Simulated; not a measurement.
The cell comes from COD entry 1527353, which wasn't checked; take it as a given geometry. The listed cell was then made from it by scaling, straining or moving an atom.

BaSi2: DFT, PBE, all-electron LAPW, scalar-relativistic.

The relaxation starts from this cell:

```
CELL_PARAMETERS angstrom
4.10026 0.00000 0.00000
-2.05013 3.55093 0.00000
0.00000 0.00000 5.40014
ATOMIC_POSITIONS crystal
Ba 0.00000 0.00000 0.00000
Si 0.33333 0.66667 0.43200
Si 0.66667 0.33333 0.56800
```

Output:

```
The last accepted step is kept in <dir> (removed where the run ends without a failure and the disk answers)
LAPW: plane waves up to 7.330 Å⁻¹, error target 1.0e-3 eV per atom; small_component_spin mean_spin; Si in spheres of 1.202 Å, 12 of its electrons in bands, Dirac shells []; Ba in spheres of 1.434 Å, 28 of its electrons in bands, Dirac shells []
Engine: dft
Pseudopotentials: kind: all_electron
Pseudopotential: Ba, LAPW, valence charge 28, Koelling and Harmon's equation, gaussian nucleus
Pseudopotential: Si, LAPW, valence charge 12, Koelling and Harmon's equation, gaussian nucleus
Functional definition: PBE
  parameter kappa = 0.804
  parameter beta = 0.06672455060314922
  exchange = pbe_x(kappa = kappa, mu = beta*pi^2/3)
  correlation = pbe_c(beta = beta)
Crystal: 3 atoms, lattice volume = 78.624 Å³
Basis set: ecut = 204.70525351138443 eV, 529 PW (Γ), exchange–correlation at level 2
Bands: 32, of which v1, the nominal top of the filled ones, is band 26 counted from 1 (25 counted from 0)
Symmetry: 12 space group operations
Space group: P-3m1 (ITA 164), of the structure as read, at distance tolerance 4.3e-5 Å
k-points: 62 of 486
Non-local potential: Ba, projectors of the file, none
Non-local potential: Si, projectors of the file, none
Initial density: superposition of atomic densities (chi_scale 0.1, normalization cell, long waves kept (reshape's long-wave potential 0.01 eV rms))
Initial wavefunctions: plane waves of lowest kinetic energy (no species holds an atomic orbital)
Functional: x = pbe(κ = 0.804, μ = 0.2195149727645171), c = pbe(β = 0.06672455060314922)
iter 1 solved again at ethr=9.92e-4 eV; its pass at ethr=1.00e-1 eV (dr2=5.16e-1 eV) is discarded
SCF iter   1: F=—  HF=-237158.036717 eV  |F-HF|=—  |Δ(HF+E_count)|=         —  Δρ=2.23e-2  dr2=5.17e-1  ethr=9.92e-4  ⟨swp⟩=2.1  Hψ=13378  notcnv=0
preconditioner: auto → Kerker (q_TF=auto, 2.547 Å⁻¹)  [metal: Δε(μ)=0.043 eV  Ē_g=10.528 eV  σ=0.050 eV  W_gap=0.21  n_scr=22 (ndim 8)  ℏωp=16.8 eV  f_vac=0.000  D(μ)=0.63/eV (n_scr^D=2)]
SCF iter   2: F=—  HF=-237157.972442 eV  |F-HF|=—  |Δ(HF+E_count)|=   6.43e-2  Δρ=1.51e-2  dr2=2.64e-1  ethr=9.92e-4  ⟨swp⟩=2.0  Hψ=6256  notcnv=0
iter 3 solved again at ethr=3.54e-5 eV; its pass at ethr=5.07e-4 eV (dr2=1.84e-2 eV) is discarded
SCF iter   3: F=—  HF=-237157.925984 eV  |F-HF|=—  |Δ(HF+E_count)|=   4.65e-2  Δρ=3.36e-3  dr2=1.83e-2  ethr=3.54e-5  ⟨swp⟩=2.0  Hψ=10331  notcnv=0
SCF iter   4: F=—  HF=-237157.926244 eV  |F-HF|=—  |Δ(HF+E_count)|=         —  Δρ=1.04e-3  dr2=1.11e-3  ethr=3.52e-5  ⟨swp⟩=3.0  Hψ=6316  notcnv=0
the basis was enlarged: its passes take 364.3 KiB over the memory plan, 1 of 1 planned eigensolver slots
SCF iter   5: F=—  HF=-237157.925962 eV  |F-HF|=—  |Δ(HF+E_count)|=   2.82e-4  Δρ=5.28e-4  dr2=2.53e-4  ethr=2.13e-6  ⟨swp⟩=2.9  Hψ=5996  notcnv=0
SCF iter   6: F=—  HF=-237157.926119 eV  |F-HF|=—  |Δ(HF+E_count)|=   1.57e-4  Δρ=2.04e-4  dr2=4.96e-5  ethr=4.87e-7  ⟨swp⟩=3.0  Hψ=6125  notcnv=0
SCF iter   7: F=—  HF=-237157.926152 eV  |F-HF|=—  |Δ(HF+E_count)|=   3.30e-5  Δρ=4.60e-5  dr2=3.94e-6  ethr=9.54e-8  ⟨swp⟩=3.0  Hψ=6234  notcnv=0
SCF iter   8: F=—  HF=-237157.926152 eV  |F-HF|=—  |Δ(HF+E_count)|=   4.06e-7  Δρ=2.12e-5  dr2=1.12e-6  ethr=7.58e-9  ⟨swp⟩=3.0  Hψ=6220  notcnv=0
SCF iter   9: F=—  HF=-237157.926152 eV  |F-HF|=—  |Δ(HF+E_count)|=   1.55e-8  Δρ=7.22e-6  dr2=1.22e-7  ethr=2.15e-9  ⟨swp⟩=3.0  Hψ=6040  notcnv=0
SCF iter  10: F=-237157.926152 eV  HF=-237157.926152 eV  |F-HF|=9.31e-10  |Δ(HF+E_count)|=   2.24e-8  Δρ=2.61e-6  dr2=9.01e-9  ethr=2.34e-10  ⟨swp⟩=3.0  Hψ=6113  notcnv=0
SCF 1 converged in 10 iterations: F = -237157.926152 eV  dr2 = 9.01e-9
relax step   1: F+E_penalty+E_count = -237157.92615170 eV  Δ(F+E_penalty+E_count) = +0.000e0 eV  max|allowed force component| = 3.806e-2 eV/Å  Δτ_max = 0.0000 Å  P = -1.089 GPa  Ω = 78.624 Å³  (10 SCF iters, accepted)
Crystal: 3 atoms, lattice volume = 77.087 Å³
Basis set: ecut = 207.4174172989922 eV, 529 PW (Γ), exchange–correlation at level 2
Initial density: handed on by an earlier stage of this run
Initial wavefunctions: those handed on with the density
iter 1 solved again at ethr=3.57e-7 eV; its pass at ethr=1.00e-1 eV (dr2=1.86e-4 eV) is discarded
SCF iter   1: F=—  HF=-237157.931492 eV  |F-HF|=—  |Δ(HF+E_count)|=         —  Δρ=2.48e-4  dr2=1.87e-4  ethr=3.57e-7  ⟨swp⟩=4.8  Hψ=11447  notcnv=0
preconditioner: auto → Kerker (q_TF=auto, 2.555 Å⁻¹)  [metal: Δε(μ)=0.055 eV  Ē_g=10.603 eV  σ=0.050 eV  W_gap=0.26  n_scr=22 (ndim 8)  ℏωp=16.9 eV  f_vac=0.000  D(μ)=0.92/eV (n_scr^D=2)]
SCF iter   2: F=—  HF=-237157.931482 eV  |F-HF|=—  |Δ(HF+E_count)|=   1.05e-5  Δρ=1.92e-4  dr2=1.34e-4  ethr=3.57e-7  ⟨swp⟩=2.0  Hψ=5873  notcnv=0
SCF iter   3: F=—  HF=-237157.931455 eV  |F-HF|=—  |Δ(HF+E_count)|=   2.63e-5  Δρ=5.76e-5  dr2=1.34e-5  ethr=2.58e-7  ⟨swp⟩=2.9  Hψ=5970  notcnv=0
iter 4 solved again at ethr=2.18e-9 eV; its pass at ethr=2.58e-8 eV (dr2=1.13e-6 eV) is discarded
SCF iter   4: F=—  HF=-237157.931452 eV  |F-HF|=—  |Δ(HF+E_count)|=   3.09e-6  Δρ=2.53e-5  dr2=1.13e-6  ethr=2.18e-9  ⟨swp⟩=2.0  Hψ=10136  notcnv=0
SCF iter   5: F=—  HF=-237157.931452 eV  |F-HF|=—  |Δ(HF+E_count)|=   5.18e-8  Δρ=1.01e-5  dr2=1.46e-7  ethr=2.18e-9  ⟨swp⟩=3.0  Hψ=6036  notcnv=0
SCF iter   6: F=-237157.931452 eV  HF=-237157.931452 eV  |F-HF|=1.11e-8  |Δ(HF+E_count)|=   2.25e-8  Δρ=5.81e-6  dr2=5.38e-8  ethr=2.80e-10  ⟨swp⟩=2.0  Hψ=5874  notcnv=0
SCF 2 converged in 6 iterations: F = -237157.931452 eV  dr2 = 5.38e-8
relax step   2: F+E_penalty+E_count = -237157.93145216 eV  Δ(F+E_penalty+E_count) = -5.300e-3 eV  max|allowed force component| = 8.758e-2 eV/Å  Δτ_max = 0.0045 Å  P = -0.116 GPa  Ω = 77.087 Å³  (6 SCF iters, accepted)
Crystal: 3 atoms, lattice volume = 76.910 Å³
Basis set: ecut = 207.73704018385226 eV, 529 PW (Γ), exchange–correlation at level 2
iter 1 solved again at ethr=9.65e-8 eV; its pass at ethr=1.00e-1 eV (dr2=5.02e-5 eV) is discarded
SCF iter   1: F=—  HF=-237157.932695 eV  |F-HF|=—  |Δ(HF+E_count)|=         —  Δρ=4.29e-4  dr2=2.44e-4  ethr=9.65e-8  ⟨swp⟩=6.1  Hψ=11858  notcnv=0
eigensolver tolerance schedule calibrated: the retry pair's looser diagonalisation under-reported the residual by θ = 0.79 (0.13/decade); ethr = c·dr2/N_el runs at the constant in force after the calibration composes with the one it found (an armed cap, an earlier calibration), c = 5.7e-2
preconditioner: auto → Kerker (q_TF=auto, 2.556 Å⁻¹)  [metal: Δε(μ)=0.049 eV  Ē_g=10.611 eV  σ=0.050 eV  W_gap=0.24  n_scr=22 (ndim 8)  ℏωp=16.9 eV  f_vac=0.000  D(μ)=1.04/eV (n_scr^D=2)]
SCF iter   2: F=—  HF=-237157.932647 eV  |F-HF|=—  |Δ(HF+E_count)|=   4.85e-5  Δρ=2.72e-4  dr2=1.04e-4  ethr=9.65e-8  ⟨swp⟩=3.0  Hψ=6106  notcnv=0
SCF iter   3: F=—  HF=-237157.932619 eV  |F-HF|=—  |Δ(HF+E_count)|=   2.79e-5  Δρ=6.14e-5  dr2=6.08e-6  ethr=9.65e-8  ⟨swp⟩=3.0  Hψ=6153  notcnv=0
iter 4 solved again at ethr=1.77e-10 eV; its pass at ethr=6.70e-9 eV (dr2=1.61e-7 eV) is discarded
SCF iter   4: F=—  HF=-237157.932619 eV  |F-HF|=—  |Δ(HF+E_count)|=   8.64e-9  Δρ=1.34e-5  dr2=1.60e-7  ethr=1.77e-10  ⟨swp⟩=2.0  Hψ=10196  notcnv=0
SCF iter   5: F=-237157.932619 eV  HF=-237157.932619 eV  |F-HF|=1.84e-8  |Δ(HF+E_count)|=   6.20e-8  Δρ=5.33e-6  dr2=3.17e-8  ethr=1.77e-10  ⟨swp⟩=3.0  Hψ=6018  notcnv=0
SCF 3 converged in 5 iterations: F = -237157.932619 eV  dr2 = 3.17e-8
relax step   3: F+E_penalty+E_count = -237157.93261911 eV  Δ(F+E_penalty+E_count) = -1.167e-3 eV  max|allowed force component| = 4.228e-2 eV/Å  Δτ_max = 0.0084 Å  P = -0.035 GPa  Ω = 76.910 Å³  (5 SCF iters, accepted)
Crystal: 3 atoms, lattice volume = 76.786 Å³
Basis set: ecut = 207.9596453315395 eV, 529 PW (Γ), exchange–correlation at level 2
iter 1 solved again at ethr=1.25e-7 eV; its pass at ethr=1.00e-1 eV (dr2=6.52e-5 eV) is discarded
SCF iter   1: F=—  HF=-237157.933072 eV  |F-HF|=—  |Δ(HF+E_count)|=         —  Δρ=3.86e-4  dr2=1.90e-4  ethr=1.25e-7  ⟨swp⟩=5.9  Hψ=11963  notcnv=0
eigensolver tolerance schedule calibrated: the retry pair's looser diagonalisation under-reported the residual by θ = 0.66 (0.11/decade); ethr = c·dr2/N_el runs at the constant in force after the calibration composes with the one it found (an armed cap, an earlier calibration), c = 8.1e-2
preconditioner: auto → Kerker (q_TF=auto, 2.557 Å⁻¹)  [metal: Δε(μ)=0.025 eV  Ē_g=10.620 eV  σ=0.050 eV  W_gap=0.13  n_scr=22 (ndim 8)  ℏωp=17.0 eV  f_vac=0.000  D(μ)=1.13/eV (n_scr^D=2)]
SCF iter   2: F=—  HF=-237157.933036 eV  |F-HF|=—  |Δ(HF+E_count)|=   3.60e-5  Δρ=2.46e-4  dr2=8.10e-5  ethr=1.25e-7  ⟨swp⟩=3.0  Hψ=5977  notcnv=0
iter 3 solved again at ethr=8.37e-9 eV; its pass at ethr=1.25e-7 eV (dr2=5.40e-6 eV) is discarded
SCF iter   3: F=—  HF=-237157.933018 eV  |F-HF|=—  |Δ(HF+E_count)|=   1.85e-5  Δρ=6.17e-5  dr2=5.40e-6  ethr=8.37e-9  ⟨swp⟩=2.0  Hψ=10140  notcnv=0
SCF iter   4: F=—  HF=-237157.933018 eV  |F-HF|=—  |Δ(HF+E_count)|=   3.59e-8  Δρ=1.35e-5  dr2=1.55e-7  ethr=8.37e-9  ⟨swp⟩=3.0  Hψ=6073  notcnv=0
SCF iter   5: F=-237157.933018 eV  HF=-237157.933018 eV  |F-HF|=4.45e-9  |Δ(HF+E_count)|=   6.44e-8  Δρ=5.36e-6  dr2=2.73e-8  ethr=2.40e-10  ⟨swp⟩=3.0  Hψ=6018  notcnv=0
SCF 4 converged in 5 iterations: F = -237157.933018 eV  dr2 = 2.73e-8
relax step   4: F+E_penalty+E_count = -237157.93301804 eV  Δ(F+E_penalty+E_count) = -3.989e-4 eV  max|allowed force component| = 5.117e-3 eV/Å  Δτ_max = 0.0080 Å  P = -0.001 GPa  Ω = 76.786 Å³  (5 SCF iters, accepted)
Crystal: 3 atoms, lattice volume = 76.769 Å³
Basis set: ecut = 207.99085305284922 eV, 529 PW (Γ), exchange–correlation at level 2
iter 1 solved again at ethr=8.65e-9 eV; its pass at ethr=1.00e-1 eV (dr2=4.50e-6 eV) is discarded
SCF iter   1: F=—  HF=-237157.933029 eV  |F-HF|=—  |Δ(HF+E_count)|=         —  Δρ=6.06e-5  dr2=4.99e-6  ethr=8.65e-9  ⟨swp⟩=5.7  Hψ=11942  notcnv=0
preconditioner: auto → Kerker (q_TF=auto, 2.557 Å⁻¹)  [metal: Δε(μ)=0.025 eV  Ē_g=10.621 eV  σ=0.050 eV  W_gap=0.12  n_scr=22 (ndim 8)  ℏωp=17.0 eV  f_vac=0.000  D(μ)=1.14/eV (n_scr^D=2)]
SCF iter   2: F=—  HF=-237157.933029 eV  |F-HF|=—  |Δ(HF+E_count)|=   2.70e-7  Δρ=3.98e-5  dr2=2.22e-6  ethr=8.65e-9  ⟨swp⟩=2.0  Hψ=5869  notcnv=0
iter 3 solved again at ethr=3.88e-10 eV; its pass at ethr=4.27e-9 eV (dr2=2.02e-7 eV) is discarded
SCF iter   3: F=—  HF=-237157.933029 eV  |F-HF|=—  |Δ(HF+E_count)|=   3.78e-7  Δρ=1.19e-5  dr2=2.01e-7  ethr=3.88e-10  ⟨swp⟩=2.0  Hψ=10020  notcnv=0
SCF iter   4: F=-237157.933029 eV  HF=-237157.933029 eV  |F-HF|=1.11e-9  |Δ(HF+E_count)|=   1.86e-8  Δρ=2.37e-6  dr2=4.12e-9  ethr=3.87e-10  ⟨swp⟩=3.0  Hψ=6015  notcnv=0
SCF 5 converged in 4 iterations: F = -237157.933029 eV  dr2 = 4.12e-9
relax step   5: F+E_penalty+E_count = -237157.93302878 eV  Δ(F+E_penalty+E_count) = -1.075e-5 eV  max|allowed force component| = 4.160e-4 eV/Å  Δτ_max = 0.0012 Å  P = -0.000 GPa  Ω = 76.769 Å³  (4 SCF iters, accepted)
iter 1 solved again at ethr=1.16e-10 eV; its pass at ethr=1.00e-1 eV (dr2=6.02e-8 eV) is discarded
SCF iter   1: F=—  HF=-237157.933031 eV  |F-HF|=—  |Δ(HF+E_count)|=         —  Δρ=2.31e-6  dr2=3.89e-9  ethr=1.16e-10  ⟨swp⟩=5.2  Hψ=11595  notcnv=0  reapply=6
preconditioner: auto → Kerker (q_TF=auto, 2.557 Å⁻¹)  [metal: Δε(μ)=0.026 eV  Ē_g=10.621 eV  σ=0.050 eV  W_gap=0.13  n_scr=22 (ndim 8)  ℏωp=17.0 eV  f_vac=0.000  D(μ)=1.14/eV (n_scr^D=2)]
SCF iter   2: F=-237157.933031 eV  HF=-237157.933031 eV  |F-HF|=2.71e-9  |Δ(HF+E_count)|=   5.23e-7  Δρ=1.63e-6  dr2=2.23e-9  ethr=7.48e-12  ⟨swp⟩=2.9  Hψ=5946  notcnv=0
SCF 6 converged in 2 iterations: F = -237157.933031 eV  dr2 = 2.23e-9
relax step   6: F+E_penalty+E_count = -237157.93303147 eV  Δ(F+E_penalty+E_count) = -2.682e-6 eV  max|allowed force component| = 4.221e-4 eV/Å  Δτ_max = 0.0000 Å  P = -0.000 GPa  Ω = 76.769 Å³  stress off target by 2.88e-3 GPa  SCF on the basis re-selected at this cell (its energy is not comparable with the rows above)  (2 SCF iters)
basis re-selected at this cell: Δ(F+E_penalty+E_count) = -2.682e-6 eV, ΔP = -0.000 GPa vs the last step (what re-selecting the basis moved, after the strain that the cell walked since its last selection, with what the two solves' SCF thresholds leave and, on support functions, any second-order correction that the steps lacked; it is no measure of the basis error at this ecutwfc). This SCF's stress stands 2.88e-3 GPa from its target on what of the cell is left free (relax.cell.stress_tol is 5.00e-2 GPa) and its largest allowed force component is 4.22e-4 eV/Å (relax.f_tol is 5.00e-3 eV/Å): within both
SCF converged after 2 iterations
Free energy (F): -237157.933031 eV
Harris-Foulkes:  -237157.933031 eV  (|F-HF|=2.71e-9)
Internal energy: -237157.924045 eV  (E = F + TS)
E sigma→0 (E₀):  -237157.928538 eV
Entropy (-TS):   -0.008986 eV (-2.995 meV/atom)
Fermi energy:    10.872759 eV
--- Per-component energies (eV) ---
  E_band       = -3593.907644
  E_kinetic    = 251705.780227
  E_xc         = -6530.491431
  E_electrostatic = -482333.212842  (all electrons and nuclei)
  E_smearing   = -0.008986  (= −TS)
  E_closure    = 0.000000  (closes the sum)
  E_atoms      = -237144.113836  (free atoms, spherical and without spin; not in F)
  Σ components = -237157.933031   (vs F -237157.933031, Δ=0.00e0)
  Basis errors (estimates in eV, not in F): energy 5.3e-4 per atom: plane waves 5.0e-4 (2.8e-4 summed), levels above the bands 3.1e-23, relativity 1.9e-8, radial functions 3.5e-5, core shells 6.7e-11; eigenvalues (radial functions only) 1.0e-5; not estimated: angular momenta, meshes, grids; target (lapw.basis_error) 1.0e-3; muffin-tin radii Si 1.193 Å, Ba 1.423 Å
--- Forces (eV/Å), atoms counted from 1 ---
  atom   1  Ba     0.00000000    -0.00000000     0.00000000
  atom   2  Si     0.00000000     0.00000000     0.00042210
  atom   3  Si    -0.00000000    -0.00000000    -0.00042210
  max |Σ_I F_I| component: 5.27e-31 eV/Å
--- Stress (GPa, compression-positive) ---
        0.001398      -0.000000      -0.000000
       -0.000000       0.001398      -0.000000
       -0.000000      -0.000000      -0.002878
  P = ⅓ Tr σ = -0.0000 GPa (-0.000 kbar)
--- Relaxed structure (5 steps of the walk, 5 accepted, 1 SCFs on fresh bases) ---
  F+E_penalty+E_count = -237157.93303147 eV   max|allowed force component| = 4.221e-4 eV/Å   (the final SCF, on the basis selected at the relaxed cell)
  cell:  # Å, volume = 76.7688 Å³
    - [4.070014025892756, -2.8654606644741274e-11, -1.2835167793548543e-29]
    - [-2.0350070129215623, 3.5247355401964295, 2.1568442919756088e-18]
    - [6.184384491986102e-30, 3.280062857234674e-18, 5.351336659155328]
  atoms:
    - { symbol: Ba, position: [-6.568146552197632e-35, -4.8022698736726634e-36, 0.0] }
    - { symbol: Si, position: [0.33333333333333326, 0.6666666666666665, 0.43443126835336976] }
    - { symbol: Si, position: [0.6666666666666665, 0.33333333333333326, 0.5655687316466301] }
```

Timing: the run behind this (3 atoms in its input) took 62 s on one thread of Intel Xeon Platinum 8375C (Ice Lake), with a peak memory of 0.44 GiB. Command: `dft run input.yaml --threads 1 --pin off --max-ram 3072MiB --backend cpu --events-out ev --progress --plain --runs-dir out`. The host was shared, so the time is rough. The program was a development build.
